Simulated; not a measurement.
Compressing NaAlGe: a fit and a missing row

NaAlGe, P4/nmm, a = 4.189 Å, c = 7.425 Å. The structure is a COD entry; whether it is the stable form wasn't checked. The program: PBE, PAW, 420 eV, Γ-centred 8×8×6 mesh on 6 atoms, Gaussian smearing 0.10 eV; no spin polarisation. Shape and atoms are relaxed at each volume; pressure is positive in compression.

| V (Å³/atom) | P (GPa) |
| --- | --- |
| 19.111 | 6.32 |
| 19.763 | 4.31 |
| 20.415 | 2.63 |
| 21.066 | ? |
| 21.718 | 0.02 |
| 22.369 | -0.95 |
| 23.021 | -1.75 |
| 23.889 | -2.49 |

Problem. Take V0 = 21.718 Å³/atom, count pressures from its P0 = 0.02 GPa, fit the third-order Birch–Murnaghan form to the other rows, and predict the missing pressure.

Solution. With the Eulerian strain f = ½[(V0/V)^(2/3) − 1] and y = (P − P0)/[3f(1 + 2f)^(5/2)], the form is the line y = B0 + 1.5 B0 (B0′ − 4) f. Rows (f, y): 0.04450, 38.1; 0.03245, 37.7; 0.02106, 37.3; -0.00975, 34.8; -0.01905, 34.1; -0.03077, 31.9. Means f = 0.006407, y = 35.650; Σ(Δf)² = 0.004635, ΣΔfΔy = 0.3635; the slope is their ratio. y = 35.15 + 78.42 f GPa, so B0 = 35.1 GPa and B0′ = 4 + 2 × (78.42)/(3 × 35.15) = 5.49. At V = 21.066, f = 0.01026, y = 35.95 and P = 1.18 GPa. The run gave 1.21 GPa, so the fit is 0.03 GPa too low, within the rms miss on the fitted rows (0.05 GPa).

Wall time of the runs with 6 atoms in the input, where recorded: PBE fixed-volume relaxation (7 runs), 50 to 91 s each; PBE cell relaxation, 91 s. They ran on one thread (processor not recorded). This isn't a like-for-like benchmark. The program was a development build.
